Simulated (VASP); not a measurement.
# CaF2 (Fluorite) (Fm-3m) in VASP: further runs

One crystal, CaF2 (Fluorite), is run at these levels: PBE, LDA; tasks: evGW0 quasiparticle levels, G0W0 quasiparticle levels, band structure.

All numbers are computed with VASP 6.6.1; they aren't measurements. Logs are shortened: lines on timing, memory, paths and dates and some standing lists are left out, and cuts for length are marked.

## 1. Starting point

It takes space group Fm-3m (No. 225, cubic). The conventional cell has a = 5.462 Å, b = 5.462 Å, c = 5.462 Å, α = 90.00°, β = 90.00°, γ = 90.00°. Around Ca (site symmetry m-3m) lie 8 F at 2.37 Å. Around F (site symmetry -43m) lie 4 Ca at 2.37 Å.

## 2. EvGW0 quasiparticle levels, PBE

Input file POSCAR:

```
CaF2
1.0
    0.0000000000      2.7310000000      2.7310000000
    2.7310000000      0.0000000000      2.7310000000
    2.7310000000      2.7310000000      0.0000000000
Ca F
1 2
Direct
    0.0000000000      0.0000000000      0.0000000000
    0.7500000000      0.7500000000      0.7500000000
    0.2500000000      0.2500000000      0.2500000000
```

Input file INCAR.step1:

```
ALGO     = Normal         # electronic algorithm
EDIFF    = 1E-8           # SCF threshold, eV
ENCUT    = 450            # plane-wave cutoff, eV
GGA      = PE             # functional
ISMEAR   = 0              # smearing method
LASPH    = T              # aspherical terms in the spheres
LCHARG   = F              # write CHGCAR
LREAL    = F              # projectors in reciprocal space
LWAVE    = T              # write WAVECAR
NELM     = 80             # most SCF steps
PREC     = Accurate       # precision mode
SIGMA    = 0.01           # smearing width, eV
```

Input file INCAR.step2:

```
ALGO     = Exact          # electronic algorithm
EDIFF    = 1E-8           # SCF threshold, eV
ENCUT    = 450            # plane-wave cutoff, eV
GGA      = PE             # functional
ISMEAR   = 0              # smearing method
ISTART   = 1            
LASPH    = T              # aspherical terms in the spheres
LCHARG   = F              # write CHGCAR
LOPTICS  = T              # frequency-dependent dielectric function
LREAL    = F              # projectors in reciprocal space
LWAVE    = T              # write WAVECAR
NBANDS   = 66             # bands
NELM     = 1              # most SCF steps
PREC     = Accurate       # precision mode
SIGMA    = 0.01           # smearing width, eV
```

Input file INCAR.step3:

```
ALGO     = EVGW0          # electronic algorithm
EDIFF    = 1E-8           # SCF threshold, eV
ENCUT    = 450            # plane-wave cutoff, eV
ENCUTGW  = 100            # cutoff of the response function
GGA      = PE             # functional
ISMEAR   = 0              # smearing method
ISTART   = 1            
LASPH    = T              # aspherical terms in the spheres
LCHARG   = F              # write CHGCAR
LREAL    = F              # projectors in reciprocal space
LWAVE    = F              # write WAVECAR
NBANDS   = 66             # bands
NBANDSGW = 20           
NELMGW   = 4            
NOMEGA   = 48             # frequency points
PREC     = Accurate       # precision mode
PRECFOCK = Fast         
SIGMA    = 0.01           # smearing width, eV
```

Input file KPOINTS:

```
k-points
0
Gamma
  4 4 4
```

Potentials or basis: VASP PAW PBE potentials, release 64 (Ca_sv_GW, F_GW).

The run is started by

```console
> cat potpaw_PBE.64/Ca_sv_GW/POTCAR potpaw_PBE.64/F_GW/POTCAR > POTCAR
> cp INCAR.step1 INCAR
> mpirun -np 1 vasp_std > vasp.out
> cp INCAR.step2 INCAR
> mpirun -np 1 vasp_std > vasp.out
> cp INCAR.step3 INCAR
> mpirun -np 1 vasp_std > vasp.out
```

OUTCAR:

```text
EDIFF = 1E-8
   ENCUT = 450
   ENCUTGW = 100
   GGA = PE
   ISMEAR = 0
   ISTART = 1
   LASPH = T
   LREAL = F
   NELMGW = 4
   PREC = Accurate
   PRECFOCK = Fast

 ion  position               nearest neighbor table
   1  0.000  0.000  0.000-   2 2.37   2 2.37   2 2.37   2 2.37   3 2.37   3 2.37   3 2.37   3 2.37

   2  0.750  0.750  0.750-   1 2.37   1 2.37   1 2.37   1 2.37
   3  0.250  0.250  0.250-   1 2.37   1 2.37   1 2.37   1 2.37

  LATTYP: Found a face centered cubic cell.
 ALAT       =     5.4620000000

  Lattice vectors:

 A1 = (   0.0000000000,   2.7310000000,   2.7310000000)
 A2 = (   2.7310000000,   0.0000000000,   2.7310000000)
 A3 = (   2.7310000000,   2.7310000000,   0.0000000000)

Analysis of symmetry for initial positions (statically):
=====================================================================
 Subroutine PRICEL returns:
 Original cell was already a primitive cell.

 Routine SETGRP: Setting up the symmetry group for a
 face centered cubic supercell.

 Subroutine GETGRP returns: Found 48 space group operations
 (whereof 48 operations were pure point group operations)
 out of a pool of 48 trial point group operations.

The static configuration has the point symmetry O_h .

Analysis of symmetry for dynamics (positions and initial velocities):
=====================================================================
 Subroutine PRICEL returns:
 Original cell was already a primitive cell.

 Routine SETGRP: Setting up the symmetry group for a
 face centered cubic supercell.

 Subroutine GETGRP returns: Found 48 space group operations
 (whereof 48 operations were pure point group operations)
 out of a pool of 48 trial point group operations.

The dynamic configuration has the point symmetry O_h .

 Subroutine INISYM returns: Found 48 space group operations
 (whereof 48 operations are pure point group operations),
 and found     1 'primitive' translations

----------------------------------------------------------------------------------------

                                     Primitive cell

  volume of cell :      40.7376

  direct lattice vectors                    reciprocal lattice vectors
     0.000000000  2.731000000  2.731000000    -0.183083120  0.183083120  0.183083120
[... 41 lines left out ...]
 Found      8 irreducible k-points:

 Following reciprocal coordinates:
            Coordinates               Weight
  0.000000  0.000000  0.000000      1.000000
  0.250000  0.000000  0.000000      8.000000
  0.500000  0.000000  0.000000      4.000000
  0.250000  0.250000  0.000000      6.000000
  0.500000  0.250000  0.000000     24.000000
 -0.250000  0.250000  0.000000     12.000000
  0.500000  0.500000  0.000000      3.000000
 -0.250000  0.500000  0.250000      6.000000
   k-points           NKPTS =      8   k-points in BZ     NKDIM =     64   number of bands    NBANDS=     66
   number of dos      NEDOS =    301   number of ions     NIONS =      3
   total plane-waves  NPLWV =  21952
   dimension x,y,z NGX =    28 NGY =   28 NGZ =   28
   dimension x,y,z NGXF=    56 NGYF=   56 NGZF=   56
   ions per type =               1   2
   NGX,Y,Z   is equivalent  to a cutoff of  12.05, 12.05, 12.05 a.u.
   NGXF,Y,Z  is equivalent  to a cutoff of  24.10, 24.10, 24.10 a.u.
 SYSTEM =  unknown system
   PREC   = accura    normal or accurate (medium, high low for compatibility)
   ISTART =      1    job   : 0-new  1-cont  2-samecut
   ICHARG =      0    charge: 1-file 2-atom 10-const
   ISPIN  =      1    spin polarized calculation?
   LNONCOLLINEAR =      F non collinear calculations
   LSORBIT =      F    spin-orbit coupling
   LASPH  =      T    aspherical Exc in radial PAW
   ENCUT  =  450.0 eV  33.07 Ry    5.75 a.u.   6.68  6.68  6.68*2*pi/ulx,y,z
   NELM   =     60;   NELMIN=  2; NELMDL=  0     # of ELM steps
   EDIFF  = 0.1E-07   stopping-criterion for ELM
   LREAL  =      F    real-space projection
   EDIFFG = 0.1E-06   stopping-criterion for IOM
   NSW    =      0    number of steps for IOM
   IBRION =     -1    ionic relax: 0-MD 1-quasi-New 2-CG
   NFREE  =      0    steps in history (QN), initial steepest desc. (CG)
   ISIF   =      0    stress and relaxation
   ISYM   =      3    0-nonsym 1-usesym 2-fastsym
   POTIM  = 0.5000    time-step for ionic-motion
   TEBEG  =    0.0;   TEEND  =   0.0 temperature during run
   PSTRESS=    0.0 pullay stress
   NELECT =      24.0000    total number of electrons
   NUPDOWN=      -1.0000    fix difference up-down
   EMIN   =  10.00;   EMAX   =-10.00  energy-range for DOS
   EFERMI =   0.00;   METHOD = LEGACY
   ISMEAR =     0;   SIGMA  =   0.01  broadening in eV -4-tet -1-fermi 0-gaus
   EFERMI_NEDOS =   21; number of points for ismear=-14 and -15
   IALGO  =     38    algorithm
   IMIX   =      4    mixing-type and parameters
     AMIX     =   0.40;   BMIX     =  1.00
     AMIX_MAG =   1.60;   BMIX_MAG =  1.00
  volume/ion in A,a.u.               =      13.58        91.64
  Fermi-wavevector in a.u.,A,eV,Ry     =   1.372398  2.593457 25.626266  1.883477
  Thomas-Fermi vector in A             =   2.498009
   LORBIT       =      0    0 simple, 1 ext, 2 COOP (PROOUT), +10 PAW based schemes
   GGA     = PE    functional components
   LHFCALC =     T    Hartree Fock is set to
   PRECFOCK=fast      Normal, Fast or Accurate (Low or Medium for compatibility)
   ENCUT4O =  -1.0   cutoff for four orbital integrals eV
   NKREDX  =     1    reduce k-point grid by
   NKREDY  =     1    reduce k-point grid by
   NKREDZ  =     1    reduce k-point grid by
   AEXX    =    1.0000 exact exchange contribution
   HFSCREEN=    0.0000 screening length (either q_TF or 0.3 A-1)
   HFSCREENC=   0.0000 screening length for correlation (either q_TF or 0.3 A-1)
   ENCUTFOCK=  -1.0 apply spherical cutoff to Coloumb kernel
   IVDW    =     0    specifies the selected vdW correction
   LEPSILON=     F    determine dielectric tensor
   LRPA    =     F    only Hartree local field effects (RPA)
   LRPAFORCE           =     F    calculate RPA forces
   ENCUTGW             = 100.0    cutoff for response function in eV
   ENCUTGWSOFT         =  80.0    soft cutoff for Coulomb kernel in GW response function in eV
   ENCUTLF             =  -1.0    cutoff for local field effects
   NELMGW              =     4    number of iterations in solving QP/BSE equation
   NELMHF              =     1    number of iterations in the inner HF iteration
   NKREDLFX            =     1    NKREDLFY  =   1   NKREDLFZ  =   1
 non-spin polarized calculation
 Gauss-broadening in eV      SIGMA  =   0.01
  energy-cutoff  :      450.00
  volume of cell :       40.74
 maximum number of plane-waves:       896
 NGX is ok and might be reduce to    28
  NGX = 16; NGY = 16; NGZ = 16
   NGX = 13   NGY = 13   NGZ = 13
 maximum number of plane-waves:       100
 NGX is ok and might be reduce to    14

 QP shifts <psi_nk| G(iteration)W_0 |psi_nk>: iteration 1
 for sc-GW calculations column KS-energies equals QP-energies in previous step
 and V_xc(KS)=  KS-energies - (<T + V_ion + V_H > + <T+V_H+V_ion>^1  + <V_x>^1)

 k-point   1 :       0.0000    0.0000    0.0000
  band No.  KS-energies  QP-energies   sigma(KS)   V_xc(KS)     V^pw_x(r,r')   Z            occupation Imag(sigma)

      1     -35.0417     -37.7210     -24.6068     -20.6913     -34.4597       0.6843       2.0000       0.8568
      2     -18.9574     -22.9429     -28.1038     -22.6140     -36.7501       0.7260       2.0000       0.8521
      3     -18.1807     -22.2172     -29.0448     -23.5276     -37.5988       0.7316       2.0000       0.7802
      4     -15.9780     -19.1784     -23.9109     -19.9891     -27.9719       0.8161       2.0000       0.2206
      5     -15.9780     -19.1784     -23.9109     -19.9891     -27.9719       0.8161       2.0000       0.2206
      6     -15.9780     -19.1784     -23.9109     -19.9891     -27.9719       0.8161       2.0000       0.2206
[... 749 lines left out ...]
      6     -19.5798     -19.5983     -24.7087       5.1060     -29.2465       0.8089       2.0000       0.2800
[... 12 lines left out ...]
     19      19.0780      19.0811      -9.7880      28.8698      -6.0125       0.8365       0.0000      -0.1792
     20      19.0780      19.0811      -9.7880      28.8698      -6.0125       0.8365       0.0000      -0.1792
```

It took 1.8 min on 1 thread of Intel Xeon 6975P-C (Granite Rapids), shared host; peak memory 0.3 GiB.

The run converged, but a check on its numbers failed (symmetry, net force, bounds or a known fault of this set-up), so they aren't taken as properties of the crystal.

Caveat: the k mesh is coarse (spacing up to 0.50 Å⁻¹), so the values aren't converged; the cutoff lies under the usual one of these potentials, so the numbers hold a large basis-set error; bands, screening cutoff and mesh are small and nothing is extrapolated, so the quasiparticle values aren't converged.

(Part 1 of 3 ends here.)
